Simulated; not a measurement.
**GaP: the effect of functional**

The system is GaP.

```xyz
4
Lattice="3.9171 0.0000 0.0000 -1.9585 3.3923 0.0000 0.0000 0.0000 6.4571" Properties=species:S:1:pos:R:3 pbc="T T T"
Ga    0.0000    2.2615    0.0004
Ga    1.9585    1.1308    3.2289
P     0.0000    2.2615    2.4146
P     1.9585    1.1308    5.6432
```

Measurements of this composition are mostly on another form, of space group No. 216.

The cell isn't the ideal one: volume scaled by 1.06.

Alike in all runs:

| Quantity | Value |
| --- | --- |
| Program | unnamed code |
| Task | single point |
| Potentials or basis | all-electron LAPW, scalar-relativistic |
| Basis error allowed | 0.002 eV/atom |
| k mesh | 8 × 8 × 4 |
| Occupations | fermi-dirac, width 0.05 eV |
| Spin | no spin polarisation |

| functional | cutoff | gap on the mesh (eV) | pressure (GPa) | largest force (eV/Å) |
| --- | --- | --- | --- | --- |
| LDA | 242 eV (chosen from the basis error) | 1.05 | -6.7 | 0.03 |
| PBEsol | 241 eV (chosen from the basis error) | 1.13 | -4.8 | 0.02 |
| r2SCAN | 241 eV (chosen from the basis error) | ? | ? | ? |

**Question.** What does the run with functional r2SCAN give?

**Answer.** gap on the mesh 1.58 eV; pressure -4.4 GPa; largest force 0.02 eV/Å.

A k mesh can miss the band edges.

Wall times with 4 atoms in the input: LDA single point, 19 s; r2SCAN single point, 22 s; PBEsol single point, 22 s. They ran on 2 threads of Arm Neoverse V1. Launch command: `dft run input.yaml --threads 2 --pin off --max-ram 6144MiB --backend cpu --events-out ev --progress --plain --runs-dir out`. Each time covers all that its run computed. The hosts were shared with other jobs. The program was a development build.
